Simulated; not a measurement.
## CaF2: moving F off its site

CaF2, Fm-3m, a = 5.439 Å. The program: r2SCAN, PAW, 500 eV, Γ-centred 4×4×4 mesh on 12 atoms, Gaussian smearing 0.05 eV; no spin polarisation.

```
Ca F
1.0
     5.43890    0.00000    0.00000
     0.00000   -5.43890    0.00000
     0.00000    0.00000   -5.43890
Ca F
4 8
Direct
  0.00000 0.00000 0.00000
  0.50000 0.50000 0.00000
  0.50000 0.00000 0.50000
  0.00000 0.50000 0.50000
  0.25000 0.25000 0.25000
  0.75000 0.75000 0.25000
  0.75000 0.25000 0.75000
  0.25000 0.75000 0.75000
  0.75000 0.75000 0.75000
  0.25000 0.25000 0.75000
  0.25000 0.75000 0.25000
  0.75000 0.25000 0.25000
```

Atom 5 (F) moves by x along the unit vector (0.707, 0.707, 0.000), with its periodic images; all else is held. y is the free energy of the cell over the start, F the force along the path summed over the moved atoms. Symmetry makes y even in x.

| x (Å) | y (meV) | F (eV/Å) |
| --- | --- | --- |
| -0.450 | ? | ? |
| -0.270 | 203.7 | 1.58 |
| -0.090 | 21.7 | 0.48 |
| 0.000 | 0.0 | 0.00 |
| 0.180 | 88.2 | -1.00 |
| 0.360 | 375.1 | -2.25 |
| 0.405 | 484.6 | -2.62 |

Question: Fit y = c2 x² + c4 x⁴ to the energies of the other rows, give the force constant, and predict energy and force of the missing row.

Answer: Least squares on the rows shown. y = 2666.1 x² + 1758.6 x⁴. The force constant is 2 c2 = 5.33 eV/Å² (for all images moving together, not for a lone atom). The force −dy/dx at the missing row is 3.04 eV/Å (computed 3.03). At x = -0.450 the fit asked for gives 612.0 meV. The run gave 611.7 meV, so the fit is 0.3 meV too high, a small miss on the scale of the series.

Cost: 7 runs of about 4.1 core-minutes in all, on Arm Neoverse V2 (shared hosts).

The fluoride ion sits in a single, slightly stiffening well: the energy rises at every step away from the site, and the restoring force grows faster than linearly, reaching 2.62 eV/Å at 0.405 Å. Along this path F approaches one of its four Ca neighbours and recedes from the opposite one, while the other two lie at right angles to the motion. The steep overlap repulsion between closed shells gains more on the short side than it loses on the long side, which probably accounts for most of the positive quartic term.

The tetrahedral site symmetry makes the harmonic term isotropic, so 5.33 eV/Å² holds for any direction of this same collective displacement. The anharmonic part does not carry over: a cubic term is allowed by symmetry but vanishes along this path, and would make the well lopsided along a Ca–F bond. The curve also says nothing direct about fluoride migration, which normally proceeds through vacancies or interstitials.
